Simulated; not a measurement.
# LaRuSi (LaSiRu-type): zero-pressure volume and bulk modulus with PBE + D3(BJ)-ATM

An exercise on one series of results from a longer session: the logs are not shown, and one member is left open.

Computed with an electronic-structure code (DFT PBE + D3(BJ)-ATM, scalar-relativistic, plane waves, PAW, unless a step's input says otherwise).

1 further run of the same task is left out (set aside as unsound or not needed).

## The starting structure

It takes space group P4/nmm (No. 129, tetragonal). The conventional cell has a = 4.234 Å, b = 4.234 Å, c = 7.002 Å, α = 90.00°, β = 90.00°, γ = 90.00°. La (site symmetry 4mm) is surrounded by 4 Ru at 3.09 Å and 6 Si at 3.17 to 3.56 Å. Around Si (site symmetry 4mm) lie 4 Ru at 2.43 Å and 6 La at 3.17 to 3.56 Å. Around Ru (site symmetry -4m2) lie 4 Si at 2.43 Å.

Structure file:

```cif
data_structure
_symmetry_space_group_name_H-M 'P 1'
_symmetry_Int_Tables_number 1
_cell_length_a 4.2338
_cell_length_b 4.2338
_cell_length_c 7.0021
_cell_angle_alpha 90.000
_cell_angle_beta 90.000
_cell_angle_gamma 90.000
_cell_volume 125.51
loop_
_atom_site_label
_atom_site_type_symbol
_atom_site_fract_x
_atom_site_fract_y
_atom_site_fract_z
_atom_site_occupancy
La1 La 0.50000 0.00000 0.67882 1
La2 La 0.00000 0.50000 0.32118 1
Si1 Si 0.50000 0.00000 0.17022 1
Si2 Si 0.00000 0.50000 0.82978 1
Ru1 Ru 0.00000 0.00000 0.00000 1
Ru2 Ru 0.50000 0.50000 0.00000 1
```

At PBE, an earlier run found 2.43 GPa for this cell of 20.918 Å³/atom (6×6×4 mesh), metallic.

The first run:

Input file input.yaml:

```yaml
crystal:
  lattice:
    - [4.2337506879, 0.0, 0.0]
    - [0.0, 4.2337506879, 0.0]
    - [0.0, 0.0, 7.0021359303]
  atoms:
    - { symbol: La, position: [0.5, 0.0, 0.6788200404] }
    - { symbol: La, position: [0.0, 0.5, 0.3211799596] }
    - { symbol: Si, position: [0.5, 0.0, 0.1702248608] }
    - { symbol: Si, position: [0.0, 0.5, 0.8297751392] }
    - { symbol: Ru, position: [0.0, 0.0, 0.0] }
    - { symbol: Ru, position: [0.5, 0.5, 0.0] }
basis:
  ecutwfc: 420
  ecutrho_ratio: 4
kpoints:
  mp_grid: { grid: [6, 6, 4] }
hamiltonian:
  xc: pbe
  dispersion: d3bjatm
scf:
  occupations: { method: gaussian, width: 0.05 }
output:
  forces: true
  stress: true
  eigenvalues: true
relax:
  f_tol: 0.02
  max_steps: 40
  cell: { stress_tol: 0.2, fix: [volume] }
```

The run is started by

```bash
$ dft run input.yaml --threads 8 --pin off --max-ram 12288MiB --backend cpu --events-out ev --progress --plain --runs-dir out
```

Among the steps run: At the given cell; Stepping to 20.832 Å³/atom; Stepping to 20.795 Å³/atom; Volume × 0.98 of the new zero; Volume × 1.02 of the new zero; Volume × 0.96 of the new zero; Volume × 1.04 of the new zero.

One of the session's tables, all rows but one given; the rest of the session is left out.

It belongs to the step «Energy and pressure against volume». 

```
volume (Å³/atom)  energy (meV/atom)  pressure (GPa)
          19.963               8.22            3.35
          20.379               1.97            1.51
          20.795               0.00           -0.04
          21.211                  ?               ?
          21.627               7.16           -2.53
```

**Question.** Estimate the row for volume (Å³/atom) = 21.211.

Worked estimate for «energy (meV/atom)». A straight line through the neighbours (20.795, 0.00) and (21.627, 7.16) gives 0.00 + (7.16 − 0.00) × (21.211 − 20.795) / (21.627 − 20.795) = 3.58; a parabola fitted to 3 rows on both sides gives 1.73.

As computed: energy (meV/atom): 1.93; pressure (GPa): -1.45. In «energy (meV/atom)» the line misses by +1.65 and the parabola by -0.20.

Timing: 8 of the runs behind this (inputs of 6 atoms) needed 3.5 to 8.5 s of wall time each (median 8.3 s), on 8 threads of Arm Neoverse V1. For example: PBE fixed-volume relaxation, 8.3 s. The hosts were shared, and the program was a development build.
